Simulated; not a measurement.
## NbRu

```xyz
2
Lattice="3.0000 0.0000 0.0000 0.0000 3.0000 0.0000 0.0000 0.0000 3.3800" Properties=species:S:1:pos:R:3 pbc="T T T"
Nb    0.0000    0.0000    0.0000
Ru    1.5000    1.5000    1.6900
```

Atoms are numbered in the order listed.

Conventional cell: a = 3.000 Å, b = 3.000 Å, c = 3.380 Å, α = 90.00°, β = 90.00°, γ = 90.00°. Nb (atom 1) has 8 Ru at 2.71 Å and 4 Nb at 3.00 Å as nearest neighbours. Ru (atom 2) has 8 Nb at 2.71 Å and 4 Ru at 3.00 Å as nearest neighbours.

The cell comes from COD entry 1538200, which wasn't checked; take it as a given geometry.

Spin polarisation is left out, and whether a magnetic state lies lower isn't shown here.

All numbers are computed: DFT, PBE, all-electron LAPW, scalar-relativistic; DFT, PBE, PAW with the program's default frozen-core files, scalar-relativistic.

For LAPW: a Γ-centred 11×11×10 k mesh, Fermi–Dirac smearing of 0.05 eV, basis error target 0.5 meV/atom, no spin polarisation. PAW takes a cutoff of 420 eV at this cell. The runs share mesh, smearing and spin set-up. Values come from LAPW unless marked.

```json
{
 "Löwdin charges (with 0.14 e of the cell spilling out of the atomic basis, so their sizes and signs hang on that basis)": "Nb1 0.12, Ru2 0.02 e",
 "Volume per atom": "102.6 bohr³"
}
```

(1) Predict this quantity. Pressure at this cell.

(2) Stress xx, yy, zz (compression positive): what does the calculation give?

(3) Give the computed value. Density of states at the Fermi level (0.2 eV bin).

(4) Bader charges (from the PAW run): what does the calculation give?

(5) Give the computed value. Band gap.

Answers

(1) 12.93 GPa.

(2) 13.09, 13.09, 12.60 GPa.

(3) 2.57 states/eV per cell.

(4) Nb1 +1.03, Ru2 -1.03 e.

(5) none: with an odd electron count and no spin polarisation the bands can't all be full, a metal in this set-up (spin order or a larger cell could open a gap).

Run times: of two timed runs behind this (inputs of 2 atoms), the shorter needed 13 s of wall time and the longer 33 s, on one thread (processor not recorded). Launch command: `dft run input.yaml --threads 1 --pin off --max-ram 2048MiB --backend cpu --events-out ev --progress --plain --runs-dir out`. The program was a development build.
